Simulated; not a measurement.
Runs of the program on NbC (Niobocarbide). Symmetry: Fm-3m, No. 225, cubic system. Conventional cell: a = 4.469 Å, b = 4.469 Å, c = 4.469 Å, α = 90.00°, β = 90.00°, γ = 90.00°. Nb (site symmetry m-3m) has 6 C at 2.23 Å as nearest neighbours. C (site symmetry m-3m) has 6 Nb at 2.23 Å as nearest neighbours.

```csv
task,level,cell,k mesh,cutoff (eV),pressure (GPa),relaxed volume (Å³/atom)
elastic constants,LDA,as given,7 × 7 × 7,306,(a),-
relaxation of cell and atoms,revPBE+D3(BJ),relaxed,10 × 10 × 10,-,0.0,10.86
relaxation of cell and atoms,BLYP,relaxed,10 × 10 × 10,-,0.0,11.68
relaxation of cell and atoms,PBEsol+D3(BJ),relaxed,10 × 10 × 10,-,0.0,10.77
relaxation of cell and atoms,RPBE+D4,relaxed,10 × 10 × 10,-,0.0,(b)
```

Alike in all rows: potentials or basis all-electron LAPW, scalar-relativistic; no spin polarisation; smearing fermi-dirac 0.05 eV; basis error allowed 0.001 eV/atom.

Q: Fill in the values left out.

A: (a) -8.9; (b) 11.01.

Caveats: the k mesh is thin for a metal, which can move the energy by tens of meV per atom (some runs); a metal's response needs a denser mesh (some runs); the cell is more than 3 GPa from zero pressure, which shifts response properties (some runs); elastic constants of metals need much finer meshes, so these are rough (some runs).

Runs at the PBE level aren't shown here.

Wall time of the runs with 2 atoms in the input: revPBE+D3(BJ) cell relaxation, 23 s; RPBE+D4 cell relaxation, 24 s; PBEsol+D3(BJ) cell relaxation, 24 s; BLYP cell relaxation, 27 s; LDA elastic-constant run, 37 s. They ran on one thread of Arm Neoverse V1. The times give a sense of scale, and aren't a controlled comparison. The hosts were shared, so the times are rough. The program was a development build.
